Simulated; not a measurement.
Telling polymorphs of Li8ZrO6 apart by ⁷Li

Level of theory: DFT, PBE, plane waves and PAW, scalar-relativistic, 420 eV cutoff. Q(⁷Li) = -40.10 mb, I = 3/2. The cells come from the Materials Project (computed, not necessarily observed phases), with the atoms as given. Calculated pressures reach 3 GPa in size and forces 0.5 eV/Å in them. Spin–orbit coupling is left out.

(1) Rank the structures by their largest ⁷Li |C_Q|, smallest first.
A.
Li8ZrO6
Space group P6_3cm (No. 185); a = 5.7497, c = 10.9059 Å, γ = 120.00°.

```
site  Wyckoff  site symmetry       x       y       z
 Li1       6c            ..m  0.6760  0.6760  0.2683
 Li2       6c            ..m  0.5907  0.5907  0.6273
 Li5       4b            3..  0.6667  0.3333  0.9070
  Zr       2a            3.m  0.0000  0.0000  0.4946
 O19       6c            ..m  0.6659  0.6659  0.4485
 O21       4b            3..  0.6667  0.3333  0.7128
 O22       2a            3.m  0.0000  0.0000  0.6793
```
B.
Li8ZrO6
Space group R-3:H (No. 148); a = 5.4529, c = 15.3874 Å, γ = 120.00°.

| site | Wyckoff | site symmetry | x | y | z |
| --- | --- | --- | --- | --- | --- |
| Li1 | 18f | 1 | 0.0393 | 0.6878 | 0.4553 |
| Li4 | 6c | 3. | 0.0000 | 0.0000 | 0.3448 |
| Zr | 3a | -3. | 0.0000 | 0.0000 | 0.0000 |
| O | 18f | 1 | 0.0266 | 0.6779 | 0.5850 |

Results:

(1) B (0.121 MHz), A (0.362 MHz).

Time and hardware: of two timed runs behind this (inputs of 15 to 30 atoms), the shorter needed 14 s of wall time and the longer 24 s, on one thread of Arm Neoverse V1 or Intel Xeon 6975P-C (Granite Rapids). Launch command: `dft run input.yaml --threads 1 --pin off --max-ram 2560MiB --backend cpu --events-out ev --progress --plain --runs-dir out`. The hosts were shared with other jobs. The program was a development build.
